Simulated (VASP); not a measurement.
ZrB, 2 atoms in the cell. Symmetry: Fm-3m, No. 225, cubic system. The conventional cell has a = 4.650 Å, b = 4.650 Å, c = 4.650 Å, α = 90.00°, β = 90.00°, γ = 90.00°. Zr (site symmetry m-3m) is surrounded by 6 B at 2.33 Å. B (site symmetry m-3m) is surrounded by 6 Zr at 2.33 Å. 

| Item | Value |
| --- | --- |
| Program | VASP 6.6.1 |
| Task | relaxation of cell and atoms |
| Functional | PBE |
| Dispersion | D3(BJ) |
| Potentials or basis | VASP PAW PBE potentials, release 64 (Zr_sv, B) |
| Cutoff | 600 eV |
| k mesh | 8 × 8 × 8 |
| Occupations | fermi-dirac, width 0.05 eV |
| Spin | no spin polarisation |
| Ladder | gaps |
| Further INCAR settings | ALGO = Normal; EDIFF = 1e-07; IBRION = 2; EDIFFG = -0.01; NSW = 60; ISIF = 3 |

Potentials or basis: VASP PAW PBE potentials, release 64 (Zr_sv, B).

Run with:

```console
$ cat potpaw_PBE.64/Zr_sv/POTCAR potpaw_PBE.64/B/POTCAR > POTCAR
$ mpirun -np 1 vasp_std > vasp.out
```

Hardware: 1 thread of Intel(R) Xeon(R) Platinum 8259CL CPU @ 2.50GHz (Skylake/Cascade Lake), with other jobs on the host.

Problem. How long does it take, and how much memory?

Solution. Run time: 91 s on 1 thread of Intel(R) Xeon(R) Platinum 8259CL CPU @ 2.50GHz (Skylake/Cascade Lake) (shared host), peak memory 0.18 GiB. Counts: scf iterations 103, k points 29, ion steps 17.
